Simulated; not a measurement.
ZrS3: how the k-point mesh moves the results

Theory: DFT PBE, scalar-relativistic, plane waves, PAW.

```
CELL_PARAMETERS angstrom
5.13083 -0.02780 0.05474
-0.01961 3.62087 0.01129
-1.08086 0.03459 9.07946
ATOMIC_POSITIONS crystal
Zr 0.30382 0.72197 0.63777
Zr 0.69132 0.28456 0.35189
S 0.86253 0.73591 0.18463
S 0.12892 0.22448 0.82314
S 0.23582 0.23571 0.44792
S 0.72448 0.71400 0.55096
S 0.50170 0.22708 0.83340
S 0.46513 0.77757 0.15946
```

```
plane-wave cutoff : 420 eV
occupation rule   : Gaussian smearing, 0.02 eV
spin treatment    : unpolarised
```

The atoms stay fixed while the k-point mesh is varied. ΔE is the energy extrapolated to zero smearing, less that of the reference run (6×6×4). The cell was strained and its atoms displaced at random, so that forces don't vanish. The meshes are Γ-centred. Pressure is positive in compression.

Times are rough; the reference took 21 s on 2 threads of Intel(R) Xeon(R) Processor @ 2.70GHz (shared host), peak memory 0.65 GiB.

**Question.** One run gave ΔE = 0.37 meV/atom and P = 7.31 GPa. Which k-point mesh did it use, of 1×1×1, 2×2×1, 2×4×1, 4×4×2, 4×6×2?

**Answer.** 4×6×2. All runs:

```tsv
mesh	ΔE (meV/atom)	P (GPa)	largest change of a force component (eV/Å)	gap on mesh (eV)	irreducible points	wall time (s)
1×1×1	982	15.83	2.568	0.679	1	0.9
2×2×1	120	8.72	0.503	0.584	4	1.4
2×4×1	23.7	7.62	0.385	0.601	6	1.9
4×4×2	3.10	7.36	0.031	0.617	20	5.5
4×6×2	0.37	7.31	0.015	0.618	28	8
6×6×4	0.00	7.31	0.000	0.614	76	21
```